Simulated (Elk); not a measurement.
## Band structure of PrSb

```yaml
crystal:
  lattice:
    - [0.00000, 3.18050, 3.18050]
    - [3.18050, 0.00000, 3.18050]
    - [3.18050, 3.18050, 0.00000]
  atoms:
    - { symbol: Pr, position: [0.00000, 0.00000, 0.00000] }
    - { symbol: Sb, position: [0.50000, 0.50000, 0.50000] }
```

Atom numbers follow the list: Pr1, Sb2.

The geometry is COD entry 1537611, unchecked; take it as a test cell.

Semilocal functionals without a Hubbard term describe localised f shells poorly; where the shell is localised, the real material differs.

Runs of this kind can end on a higher state of the open shell or of the magnetic order, so this needn't be the ground state of the method.

No spin–orbit coupling, which matters for the heavy atoms here.

Level of theory: DFT, PBE, all-electron APW+lo, Dirac cores, scalar-relativistic bands in Elk 11.2.3 with local patches.

The runs use a Γ-centred 8×8×8 k mesh, Fermi–Dirac smearing of 0.0816 eV, R·Kmax = 8 on the mean sphere radius, lmax = 10, spin-polarised from start moments Pr1 up, ending with a cell moment of 2.00 μB; no run of a second program bears this one out, and levels, gaps and moments can depend on Elk's basis and start.

Points in fractions of the reciprocal vectors of this cell: Γ (0, 0, 0), X (0.5, 0, 0.5), U (0.625, 0.25, 0.625), K (0.375, 0.375, 0.75), L (0.5, 0.5, 0.5), W (0.5, 0.25, 0.75). The path runs Γ–X–U–K–Γ–L–W–X. Energies are in eV from the Fermi level; (×n) counts levels within 4 meV of each other, which need not be degenerate by symmetry.

Problem. Is there a gap?

Solution. None at this level of theory (metallic, semimetallic, or a small gap that the functional closes).

Problem. List the levels between -14 and 8 eV at the symmetry points.

Solution. 
Γ spin-up: -9.19, -0.55 (×3), -0.04, 0.15 (×3), 1.22 (×3), 1.75 (×3), 1.95 (×2), 4.03, 6.86
Γ spin-down: -9.22, 0.06 (×3), 1.29, 1.51 (×3), 1.51 (×3), 2.23 (×2), 2.42 (×3), 4.19, 7.13
X spin-up: -8.45, -1.79, -0.72 (×2), -0.35, 0.03, 0.06, 0.08 (×2), 0.10, 0.85 (×2), 2.90, 4.07 (×2), 4.18, 5.31
X spin-down: -8.51, -1.71, -0.40 (×2), -0.11, 1.35 (×2), 1.40 (×2), 1.51, 1.88 (×2), 3.22, 4.42, 4.54 (×2), 5.65
U spin-up: -8.19, -2.06, -1.73, -1.15, -0.05, 0.03, 0.04, 0.08, 0.09, 0.11, 0.31, 1.55, 3.57, 4.08, 4.38, 4.77, 6.46
U spin-down: -8.24, -1.96, -1.65, -1.03, 0.92, 1.33, 1.34, 1.39, 1.41, 1.51, 1.57, 2.13, 4.01, 4.48, 4.70, 5.07, 6.70
K spin-up: -8.19, -2.06, -1.73, -1.15, -0.05, 0.03, 0.04, 0.08, 0.09, 0.11, 0.31, 1.55, 3.57, 4.08, 4.38, 4.77, 6.46
K spin-down: -8.24, -1.96, -1.65, -1.03, 0.92, 1.33, 1.34, 1.39, 1.41, 1.51, 1.57, 2.13, 4.01, 4.48, 4.70, 5.07, 6.70
L spin-up: -7.78, -3.50, -1.68 (×2), -0.02, 0.02 (×2), 0.11 (×2), 0.13, 0.16, 3.27 (×2), 3.72, 4.07, 7.12 (×2), 7.83 (×2)
L spin-down: -7.80, -3.42, -1.62 (×2), 1.21, 1.32 (×2), 1.42 (×2), 1.51, 1.52, 3.67 (×2), 4.07, 4.35, 7.30 (×2)
W spin-up: -8.17, -1.91, -1.61 (×2), 0.00 (×2), 0.06 (×2), 0.10, 0.11, 0.22, 2.76 (×2), 3.66, 4.08, 4.57
W spin-down: -8.22, -1.83, -1.52 (×2), 1.21 (×2), 1.37 (×2), 1.41, 1.51, 1.53, 3.12 (×2), 3.96, 4.54, 4.93

Cost: the Elk run behind this (2 atoms in its input) took 3.6 min (wall time) on one thread of Arm Neoverse V2. Command: `OMP_NUM_THREADS=1 elk`. The host was shared with other jobs, which can slow a run.
